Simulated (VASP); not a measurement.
# TiSi (Cmmm) in VASP: a series of runs

Aim: see how the results for TiSi move with the level of theory and the settings. Levels: PBEsol, PBE. Tasks: single point, equation of state.

All numbers are computed with VASP 6.6.1; they aren't measurements. Logs are shortened: lines on timing, memory, paths and dates and some standing lists are left out, and cuts for length are marked.

## Step 1: The crystal as given

The structure is orthorhombic, space group Cmmm (No. 65). The conventional cell has a = 3.632 Å, b = 4.235 Å, c = 3.804 Å, α = 90.00°, β = 90.00°, γ = 90.00°. Ti (site symmetry mmm) has 8 Si at 2.63 to 2.85 Å and 4 Ti at 2.79 Å as nearest neighbours. Around Si (site symmetry mmm) lie 8 Ti at 2.63 to 2.85 Å and 4 Si at 2.79 Å.

The cell comes from a database or a generator and needn't be the stable form of this composition.

## Step 2: Single point, PBEsol

INCAR

```
SYSTEM = TiSi
  ALGO = Normal
  EDIFF = 1E-7
  ENCUT = 520
  GGA = PS
  ISIF = 2
  ISMEAR = -1
  LASPH = .True.
  LCHARG = .False.
  LREAL = .False.
  LWAVE = .False.
  NBANDS = 15
  NELM = 60
  PREC = Accurate
  SIGMA = 0.05
```

KPOINTS

```
k-points
0
Gamma
  10 10 7
  0 0 0
```

POSCAR

```
TiSi
1.0
    1.8161780000     -2.1176240000      0.0000000000
    1.8161780000      2.1176240000      0.0000000000
    0.0000000000      0.0000000000      3.8039340000
Ti Si
1 1
Direct
    0.5000000000      0.5000000000      0.0000000000
    0.0000000000      0.0000000000      0.5000000000
```

Potentials or basis: VASP PAW PBE potentials, release 64 (Ti_sv, Si).

Launch:

```bash
$ cat potpaw_PBE.64/Ti_sv/POTCAR potpaw_PBE.64/Si/POTCAR > POTCAR
$ mpirun -np 1 vasp_std > vasp.out
```

OUTCAR:

```text
SYSTEM = TiSi
   EDIFF = 1E-7
   ENCUT = 520
   GGA = PS
   ISIF = 2
   ISMEAR = -1
   LASPH = .True.
   LREAL = .False.
   NELM = 60
   PREC = Accurate

 ion  position               nearest neighbor table
   1  0.500  0.500  0.000-   2 2.63   2 2.63   2 2.63   2 2.63   2 2.85   2 2.85   2 2.85   2 2.85

   2  0.000  0.000  0.500-   1 2.63   1 2.63   1 2.63   1 2.63   1 2.85   1 2.85   1 2.85   1 2.85

  LATTYP: Found a base centered orthorhombic cell.
 ALAT       =     3.6323560000
 B/A-ratio  =     1.1659782246
 C/A-ratio  =     1.0472360088

  Lattice vectors:

 A1 = (   1.8161780000,  -2.1176240000,   0.0000000000)
 A2 = (   1.8161780000,   2.1176240000,   0.0000000000)
 A3 = (   0.0000000000,   0.0000000000,   3.8039340000)

Analysis of symmetry for initial positions (statically):
=====================================================================
 Subroutine PRICEL returns:
 Original cell was already a primitive cell.

 Routine SETGRP: Setting up the symmetry group for a
 base centered orthorhombic supercell.

 Subroutine GETGRP returns: Found  8 space group operations
 (whereof  8 operations were pure point group operations)
 out of a pool of  8 trial point group operations.

The static configuration has the point symmetry D_2h.

Analysis of symmetry for dynamics (positions and initial velocities):
=====================================================================
 Subroutine PRICEL returns:
 Original cell was already a primitive cell.

 Routine SETGRP: Setting up the symmetry group for a
 base centered orthorhombic supercell.

 Subroutine GETGRP returns: Found  8 space group operations
 (whereof  8 operations were pure point group operations)
 out of a pool of  8 trial point group operations.

The dynamic configuration has the point symmetry D_2h.

 Subroutine INISYM returns: Found  8 space group operations
 (whereof  8 operations are pure point group operations),
 and found     1 'primitive' translations

----------------------------------------------------------------------------------------

                                     Primitive cell

  volume of cell :      29.2597

  direct lattice vectors                    reciprocal lattice vectors
     1.816178000 -2.117624000  0.000000000     0.275303412 -0.236113682  0.000000000
     1.816178000  2.117624000  0.000000000     0.275303412  0.236113682  0.000000000
     0.000000000  0.000000000  3.803934000     0.000000000  0.000000000  0.262885739

  length of vectors
     2.789773097  2.789773097  3.803934000     0.362686696  0.362686696  0.262885739

  position of ions in fractional coordinates (direct lattice)
     0.500000000  0.500000000  0.000000000
     0.000000000  0.000000000  0.500000000

  ion indices of the primitive-cell ions
   primitive index   ion index
                 1           1
                 2           2

----------------------------------------------------------------------------------------

 KPOINTS: k-points

Automatic generation of k-mesh.
 Grid dimensions read from file:
 generate k-points for:   10   10    7

 Generating k-lattice:

  Cartesian coordinates                     Fractional coordinates (reciprocal lattice)
     0.027530341 -0.023611368  0.000000000     0.100000000  0.000000000  0.000000000
     0.027530341  0.023611368  0.000000000     0.000000000  0.100000000  0.000000000
     0.000000000  0.000000000  0.037555106     0.000000000  0.000000000  0.142857143

  Length of vectors
     0.036268670  0.036268670  0.037555106

  Shift w.r.t. Gamma in fractional coordinates (k-lattice)
     0.000000000  0.000000000  0.000000000

 Subroutine IBZKPT returns following result:
 ===========================================

 Found    124 irreducible k-points:

 Following reciprocal coordinates:
            Coordinates               Weight
  0.000000  0.000000  0.000000      1.000000
  0.100000 -0.000000  0.000000      4.000000
  0.200000 -0.000000  0.000000      4.000000
  0.300000 -0.000000  0.000000      4.000000
  0.400000  0.000000  0.000000      4.000000
  0.500000  0.000000  0.000000      2.000000
[... 16 lines left out ...]
  0.300000  0.300000  0.000000      2.000000
  0.400000  0.300000  0.000000      4.000000
 [... further k-points ...]
   k-points           NKPTS =    124   k-points in BZ     NKDIM =    124   number of bands    NBANDS=     15
   number of dos      NEDOS =    301   number of ions     NIONS =      2
   total plane-waves  NPLWV =  16128
   dimension x,y,z NGX =    24 NGY =   24 NGZ =   28
   dimension x,y,z NGXF=    48 NGYF=   48 NGZF=   56
   ions per type =               1   1
   NGX,Y,Z   is equivalent  to a cutoff of  14.30, 14.30, 12.24 a.u.
   NGXF,Y,Z  is equivalent  to a cutoff of  28.60, 28.60, 24.47 a.u.
 SYSTEM =  TiSi
   PREC   = accura    normal or accurate (medium, high low for compatibility)
   ISTART =      0    job   : 0-new  1-cont  2-samecut
   ICHARG =      2    charge: 1-file 2-atom 10-const
   ISPIN  =      1    spin polarized calculation?
   LNONCOLLINEAR =      F non collinear calculations
   LSORBIT =      F    spin-orbit coupling
   LASPH  =      T    aspherical Exc in radial PAW
   ENCUT  =  520.0 eV  38.22 Ry    6.18 a.u.   5.19  5.19  7.07*2*pi/ulx,y,z
   NELM   =     60;   NELMIN=  2; NELMDL= -5     # of ELM steps
   EDIFF  = 0.1E-06   stopping-criterion for ELM
   LREAL  =      F    real-space projection
   EDIFFG = 0.1E-05   stopping-criterion for IOM
   NSW    =      0    number of steps for IOM
   IBRION =     -1    ionic relax: 0-MD 1-quasi-New 2-CG
   NFREE  =      0    steps in history (QN), initial steepest desc. (CG)
   ISIF   =      2    stress and relaxation
   ISYM   =      2    0-nonsym 1-usesym 2-fastsym
   POTIM  = 0.5000    time-step for ionic-motion
   TEBEG  =    0.0;   TEEND  =   0.0 temperature during run
   PSTRESS=    0.0 pullay stress
   NELECT =      16.0000    total number of electrons
   NUPDOWN=      -1.0000    fix difference up-down
   EMIN   =  10.00;   EMAX   =-10.00  energy-range for DOS
   EFERMI =   0.00;   METHOD = LEGACY
   ISMEAR =    -1;   SIGMA  =   0.05  broadening in eV -4-tet -1-fermi 0-gaus
   EFERMI_NEDOS =   21; number of points for ismear=-14 and -15
   IALGO  =     38    algorithm
   IMIX   =      4    mixing-type and parameters
     AMIX     =   0.40;   BMIX     =  1.00
     AMIX_MAG =   1.60;   BMIX_MAG =  1.00
  volume/ion in A,a.u.               =      14.63        98.73
  Fermi-wavevector in a.u.,A,eV,Ry     =   1.338725  2.529824 24.384157  1.792185
  Thomas-Fermi vector in A             =   2.467173
   LORBIT       =      0    0 simple, 1 ext, 2 COOP (PROOUT), +10 PAW based schemes
   GGA     = PS    functional components
   LHFCALC =     F    Hartree Fock is set to
   AEXX    =    0.0000 exact exchange contribution
   IVDW    =     0    specifies the selected vdW correction
   LEPSILON=     F    determine dielectric tensor
   LRPA    =     F    only Hartree local field effects (RPA)
 non-spin polarized calculation
  energy-cutoff  :      520.00
  volume of cell :       29.26
 maximum number of plane-waves:       814
 NGX is ok and might be reduce to    24
   NGX = 11   NGY = 11   NGZ = 15

 number of electron      16.0000004 magnetization

 Free energy of the ion-electron system (eV)
  ---------------------------------------------------
  ext. energy  EPLUGINS =         0.00000000
  ---------------------------------------------------
  free energy    TOTEN  =       -15.32163728 eV

  energy without entropy =      -15.31280391  energy(sigma->0) =      -15.31722060

 E-fermi :   9.9781     XC(G=0): -11.8355

 val. band max:        9.9752858822   @ k =  -0.4000   0.2000   0.0000
 cond. band min:       9.9903434421   @ k =   0.4000   0.2000   0.2857
 fundamental gap:      0.0150575598
 Fermi energy:         9.9780783035

 k-point     1 :       0.0000    0.0000    0.0000
  band No.  band energies     occupation
      1     -46.4590      2.00000
      2     -22.9689      2.00000
      3     -22.5540      2.00000
      4     -22.4421      2.00000
      5      -1.6798      2.00000
      6       7.6025      2.00000
      7       8.3713      2.00000
      8       8.8946      2.00000
      9      11.6741      0.00000
     10      12.3378      0.00000
     11      12.9049      0.00000
     12      15.2064      0.00000
     13      15.9898      0.00000
     14      16.3650      0.00000
     15      18.4970      0.00000

 k-point     2 :       0.1000   -0.0000    0.0000
  band No.  band energies     occupation
      1     -46.4523      2.00000
      2     -22.9620      2.00000
      3     -22.5849      2.00000
      4     -22.4626      2.00000
      5      -1.4790      2.00000
      6       7.7586      2.00000
      7       8.2310      2.00000
      8       8.8829      2.00000
      9      11.8548      0.00000
     10      12.3809      0.00000
     11      12.6740      0.00000
     12      14.0913      0.00000
     13      15.9139      0.00000
     14      16.4118      0.00000
     15      19.4923      0.00000

 k-point     3 :       0.2000   -0.0000    0.0000
  band No.  band energies     occupation
      1     -46.4346      2.00000
      2     -22.9440      2.00000
      3     -22.7059      2.00000
      4     -22.4747      2.00000
      5      -0.8869      2.00000
      6       7.9001      2.00000
      7       8.0178      2.00000
      8       8.6036      2.00000
      9      12.1419      0.00000
     10      12.2557      0.00000
     11      12.6020      0.00000
     12      12.7068      0.00000
     13      16.2078      0.00000
     14      16.5500      0.00000
     15      20.3135      0.00000
[... 343 lines left out ...]
 k-point    23 :       0.3000    0.3000    0.0000
  band No.  band energies     occupation
      1     -46.3675      2.00000
      2     -22.8771      2.00000
      3     -22.8490      2.00000
      4     -22.8110      2.00000
      5       2.0956      2.00000
      6       7.0853      2.00000
      7       7.3399      2.00000
      8       8.0238      2.00000
      9      10.1574      0.05391
     10      11.4725      0.00000
     11      12.7359      0.00000
     12      13.2936      0.00000
     13      16.1847      0.00000
     14      17.4711      0.00000
     15      18.8480      0.00000

 k-point    24 :       0.4000    0.3000    0.0000
  band No.  band energies     occupation
      1     -46.3511      2.00000
      2     -22.9558      2.00000
      3     -22.8614      2.00000
      4     -22.8084      2.00000
      5       3.1812      2.00000
      6       5.7400      2.00000
      7       7.7762      2.00000
      8       8.2682      2.00000
      9       9.9378      1.38272
     10      10.9169      0.00000
     11      13.0126      0.00000
     12      13.9770      0.00000
     13      15.6824      0.00000
     14      18.0637      0.00000
     15      18.9886      0.00000

 [... further k-points ...]
[... 5 lines left out ...]
  --------------------------------------------------------------------------------------
  -------------------------------------------------------------------------------------
  Total       -0.8534463     -0.7997598     -0.6792994      0.0000000      0.0000000      0.0000000
  in kB      -46.7322371    -43.7925178    -37.1964563      0.0000000      0.0000000      0.0000000
  external PRESSURE =     -42.5737371 kB  Pullay stress =       0.0000000 kB

 VOLUME and BASIS-vectors are now :
 -----------------------------------------------------------------------------
  energy-cutoff  :      520.00
  volume of cell :       29.26
      direct lattice vectors                 reciprocal lattice vectors
     1.816178000 -2.117624000  0.000000000     0.275303412 -0.236113682  0.000000000
     1.816178000  2.117624000  0.000000000     0.275303412  0.236113682  0.000000000
     0.000000000  0.000000000  3.803934000     0.000000000  0.000000000  0.262885739

 POSITION                                       TOTAL-FORCE (eV/Angst)
 -----------------------------------------------------------------------------------
      1.81618      0.00000      0.00000        -0.000000      0.000000      0.000000
      0.00000      0.00000      1.90197         0.000000      0.000000      0.000000
 -----------------------------------------------------------------------------------
    total drift:                               -0.000000     -0.000000     -0.000000

  FREE ENERGIE OF THE ION-ELECTRON SYSTEM (eV)
  ---------------------------------------------------
  free  energy   TOTEN  =       -15.3216372842 eV

  energy  without entropy=      -15.3128039078  energy(sigma->0) =      -15.31722060
```

It took 54 s on 1 thread of Intel Xeon Platinum 8175M at 2.50GHz (Skylake/Cascade Lake), shared host; peak memory 0.18 GiB.

What came out:

* Free energy: -15.3216 eV
* Pressure: -4.3 GPa
* Band gap on the k mesh: none (metal or under the smearing width)

Caveat: the PAW data sets were made with another functional, which shifts forces and pressure a little.

## Step 3: Equation of state, PBEsol, 13.75 Å³/atom (volume scaled by 0.94)

INCAR is that of step 2.

KPOINTS is that of step 2.

POSCAR

```
TiSi
1.0
    1.7791027398     -2.0743950539      0.0000000000
    1.7791027398      2.0743950539      0.0000000000
    0.0000000000      0.0000000000      3.7262809049
Ti Si
1 1
Direct
    0.5000000000      0.5000000000      0.0000000000
    0.0000000000      0.0000000000      0.5000000000
```

Potentials or basis: VASP PAW PBE potentials, release 64 (Ti_sv, Si).

Launch:

```bash
$ cat potpaw_PBE.64/Ti_sv/POTCAR potpaw_PBE.64/Si/POTCAR > POTCAR
$ mpirun -np 1 vasp_std > vasp.out
```

OUTCAR:

```text
SYSTEM = TiSi
   EDIFF = 1E-7
   ENCUT = 520
   GGA = PS
   ISIF = 2
   ISMEAR = -1
   LASPH = .True.
   LREAL = .False.
   NELM = 60
   PREC = Accurate

 Found    124 irreducible k-points:

 Following reciprocal coordinates:
            Coordinates               Weight
  0.000000  0.000000  0.000000      1.000000
  0.100000 -0.000000  0.000000      4.000000
  0.200000 -0.000000  0.000000      4.000000
  0.300000  0.000000  0.000000      4.000000
  0.400000 -0.000000  0.000000      4.000000
  0.500000 -0.000000  0.000000      2.000000
   k-points           NKPTS =    124   k-points in BZ     NKDIM =    124   number of bands    NBANDS=     15
   number of dos      NEDOS =    301   number of ions     NIONS =      2
[... 177 lines left out ...]
     15      19.9549      0.00000

 [... further k-points ...]
[... 5 lines left out ...]
  --------------------------------------------------------------------------------------
  -------------------------------------------------------------------------------------
  Total        0.8150081      0.5021140      1.1530384      0.0000000      0.0000000      0.0000000
  in kB       47.4760342     29.2492537     67.1670485      0.0000000      0.0000000      0.0000000
  external PRESSURE =      47.9641121 kB  Pullay stress =       0.0000000 kB

 VOLUME and BASIS-vectors are now :
 -----------------------------------------------------------------------------
  energy-cutoff  :      520.00
  volume of cell :       27.50
      direct lattice vectors                 reciprocal lattice vectors
     1.779102740 -2.074395054  0.000000000     0.281040543 -0.241034127  0.000000000
     1.779102740  2.074395054  0.000000000     0.281040543  0.241034127  0.000000000
     0.000000000  0.000000000  3.726280905     0.000000000  0.000000000  0.268364094

 POSITION                                       TOTAL-FORCE (eV/Angst)
 -----------------------------------------------------------------------------------
      1.77910      0.00000      0.00000         0.000000     -0.000000      0.000000
      0.00000      0.00000      1.86314        -0.000000      0.000000      0.000000
 -----------------------------------------------------------------------------------
    total drift:                                0.000000      0.000000     -0.000000

  FREE ENERGIE OF THE ION-ELECTRON SYSTEM (eV)
  ---------------------------------------------------
  free  energy   TOTEN  =       -15.3205236255 eV

  energy  without entropy=      -15.3114868462  energy(sigma->0) =      -15.31600524
```

OSZICAR:

```text
N       E                     dE             d eps       ncg     rms          rms(c)
DAV:   1     0.118401237592E+03    0.11840E+03   -0.80295E+03  3720   0.120E+03
DAV:   2    -0.690021736688E+01   -0.12530E+03   -0.11993E+03  3958   0.319E+02
DAV:   3    -0.164099596532E+02   -0.95097E+01   -0.92723E+01  6364   0.752E+01
DAV:   4    -0.168502341308E+02   -0.44027E+00   -0.43964E+00  4132   0.134E+01
DAV:   5    -0.168646613841E+02   -0.14427E-01   -0.14426E-01  5162   0.222E+00    0.127E+01
DAV:   6    -0.154851946825E+02    0.13795E+01   -0.43471E+00  4427   0.303E+01    0.405E+00
DAV:   7    -0.153368762645E+02    0.14832E+00   -0.45218E-01  4196   0.918E+00    0.314E+00
DAV:   8    -0.153233390624E+02    0.13537E-01   -0.12738E-01  4693   0.386E+00    0.761E-01
DAV:   9    -0.153203354602E+02    0.30036E-02   -0.21355E-02  4126   0.211E+00    0.379E-01
DAV:  10    -0.153205950917E+02   -0.25963E-03   -0.26588E-03  4838   0.614E-01    0.691E-02
DAV:  11    -0.153205282187E+02    0.66873E-04   -0.30598E-04  4392   0.156E-01    0.560E-02
DAV:  12    -0.153205250016E+02    0.32171E-05   -0.17666E-05  4350   0.411E-02    0.215E-02
DAV:  13    -0.153205235486E+02    0.14530E-05   -0.20034E-06  4154   0.147E-02    0.440E-03
DAV:  14    -0.153205236255E+02   -0.76909E-07   -0.33851E-07  4189   0.642E-03
   1 F= -.15320524E+02 E0= -.15316005E+02  d E =-.903678E-02
```

Run time: 48 s. Hardware: 1 thread of Intel Xeon Platinum 8175M at 2.50GHz (Skylake/Cascade Lake), shared host; peak memory 0.17 GiB.

What came out:

```
Free energy            : -15.3205 eV
Pressure               : 4.8 GPa
Band gap on the k mesh : none (metal or under the smearing width)
```

Caveat: the PAW data sets were made with another functional, which shifts forces and pressure a little.

## Step 4: Equation of state, PBEsol, 14.04 Å³/atom (volume scaled by 0.96)

INCAR is that of step 3.

KPOINTS is that of step 3.

POSCAR

```
TiSi
1.0
    1.7916320451     -2.0890039511      0.0000000000
    1.7916320451      2.0890039511      0.0000000000
    0.0000000000      0.0000000000      3.7525231843
Ti Si
1 1
Direct
    0.5000000000      0.5000000000      0.0000000000
    0.0000000000      0.0000000000      0.5000000000
```

Launch:

```bash
$ cat potpaw_PBE.64/Ti_sv/POTCAR potpaw_PBE.64/Si/POTCAR > POTCAR
$ mpirun -np 1 vasp_std > vasp.out
```

It took 48 s on 1 thread of Intel Xeon Platinum 8175M at 2.50GHz (Skylake/Cascade Lake), shared host; peak memory 0.17 GiB.

It converged, with:

* Free energy: -15.3321 eV
* Pressure: 1.5 GPa
* Band gap on the k mesh: none (metal or under the smearing width)

Caveat: the PAW data sets were made with another functional, which shifts forces and pressure a little.

## Step 5: Equation of state, PBEsol, 14.34 Å³/atom (volume scaled by 0.98)

INCAR is that of step 4.

KPOINTS is that of step 4.

POSCAR

```
TiSi
1.0
    1.8039885186     -2.1034113302      0.0000000000
    1.8039885186      2.1034113302      0.0000000000
    0.0000000000      0.0000000000      3.7784034724
Ti Si
1 1
Direct
    0.5000000000      0.5000000000      0.0000000000
    0.0000000000      0.0000000000      0.5000000000
```

Launch:

```bash
$ cat potpaw_PBE.64/Ti_sv/POTCAR potpaw_PBE.64/Si/POTCAR > POTCAR
$ mpirun -np 1 vasp_std > vasp.out
```

It took 49 s on 1 thread of Intel Xeon Platinum 8175M at 2.50GHz (Skylake/Cascade Lake), shared host; peak memory 0.18 GiB.

The run converged. Its results:

```
Free energy            : -15.3321 eV
Pressure               : -1.5 GPa
Band gap on the k mesh : none (metal or under the smearing width)
```

Caveat: the PAW data sets were made with another functional, which shifts forces and pressure a little.

(Continued in part 2 of 3.)
